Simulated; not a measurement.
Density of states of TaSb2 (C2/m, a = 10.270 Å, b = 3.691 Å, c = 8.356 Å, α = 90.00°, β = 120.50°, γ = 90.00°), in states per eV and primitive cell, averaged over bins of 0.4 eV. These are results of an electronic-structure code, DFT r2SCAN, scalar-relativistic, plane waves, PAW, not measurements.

Cutoff 500 eV; k points 10×10×6 on the computed 6-atom cell (Γ-centred); Gaussian smearing, width 0.10 eV; no spin polarisation.

The cell is relaxed at this level. The states (both spins) are summed by tetrahedra on a 15×15×9 mesh at the self-consistent density. Energies are bin centres; the table starts no lower than −8 eV and ends at 6 eV, or lower where the solved bands end.

It is a metal at this level.

| E − E_F (eV) | total | Ta 5d | Sb 5p | Sb 5s | Ta 6s |
| --- | --- | --- | --- | --- | --- |
| -7.85 | 0.51 | 0.07 | 0.04 | 0.39 | 0.01 |
| -7.45 | 0.00 | 0.00 | 0.00 | 0.00 | 0.00 |
| -7.05 | 0.00 | 0.00 | 0.00 | 0.00 | 0.00 |
| -6.65 | 0.15 | 0.01 | 0.10 | 0.00 | 0.03 |
| -6.25 | 0.97 | 0.12 | 0.62 | 0.04 | 0.16 |
| -5.85 | 2.18 | 0.30 | 1.46 | 0.11 | 0.26 |
| -5.45 | 3.41 | 0.56 | 2.37 | 0.19 | 0.23 |
| -5.05 | 2.37 | 0.41 | 1.59 | 0.18 | 0.14 |
| -4.65 | 2.87 | 0.53 | 1.94 | 0.23 | 0.12 |
| -4.25 | 2.67 | 0.53 | 1.78 | 0.19 | 0.12 |
| -3.85 | 3.02 | 0.71 | 1.89 | 0.22 | 0.14 |
| -3.45 | 3.38 | 0.95 | 2.00 | 0.23 | 0.13 |
| -3.05 | 4.12 | 1.24 | 2.49 | 0.20 | 0.10 |
| -2.65 | 4.75 | 1.62 | 2.73 | 0.19 | 0.09 |
| -2.25 | 5.79 | 2.47 | 2.96 | 0.14 | 0.06 |
| -1.85 | 6.36 | 3.09 | 2.92 | 0.12 | 0.04 |
| -1.45 | 5.00 | 2.47 | 2.25 | 0.08 | 0.05 |
| -1.05 | 4.26 | 2.20 | 1.86 | 0.06 | 0.03 |
| -0.65 | 2.75 | 1.51 | 1.10 | 0.05 | 0.01 |
| -0.25 | 0.91 | 0.55 | 0.31 | 0.02 | 0.00 |
| 0.15 | 0.81 | 0.53 | 0.23 | 0.04 | 0.00 |
| 0.55 | 2.48 | 1.72 | 0.52 | 0.13 | 0.03 |
| 0.95 | 3.61 | 2.25 | 0.92 | 0.22 | 0.06 |
| 1.35 | 3.83 | 2.11 | 1.11 | 0.32 | 0.09 |
| 1.75 | 4.05 | 2.22 | 0.99 | 0.48 | 0.14 |
| 2.15 | 5.10 | 3.05 | 1.08 | 0.58 | 0.14 |
| 2.55 | 4.66 | 2.73 | 0.99 | 0.37 | 0.32 |
| 2.95 | 5.09 | 2.56 | 1.55 | 0.42 | 0.19 |
| 3.35 | 3.78 | 1.57 | 1.54 | 0.21 | 0.13 |
| 3.75 | 2.95 | 1.10 | 1.25 | 0.12 | 0.18 |
| 4.15 | 5.18 | 1.68 | 2.20 | 0.16 | 0.49 |
| 4.55 | 5.70 | 1.64 | 2.51 | 0.14 | 0.62 |
| 4.95 | 5.45 | 1.50 | 2.59 | 0.12 | 0.50 |
| 5.35 | 4.08 | 1.03 | 1.89 | 0.09 | 0.39 |
| 5.75 | 2.93 | 0.59 | 1.21 | 0.06 | 0.35 |

The columns after the total are the main Löwdin projections on the occupied valence shells of the potentials; 1 other is left out. The rest of the total lies in those, in shells that are empty in the free atom, which aren't projected, and between the atoms.

Spin-orbit coupling is left out, which matters for the bands of heavy elements.

Whether TaSb2 exists in this form wasn't checked.

Cost: 1 run of about 11 core-minutes, on Arm Neoverse V1 (shared hosts).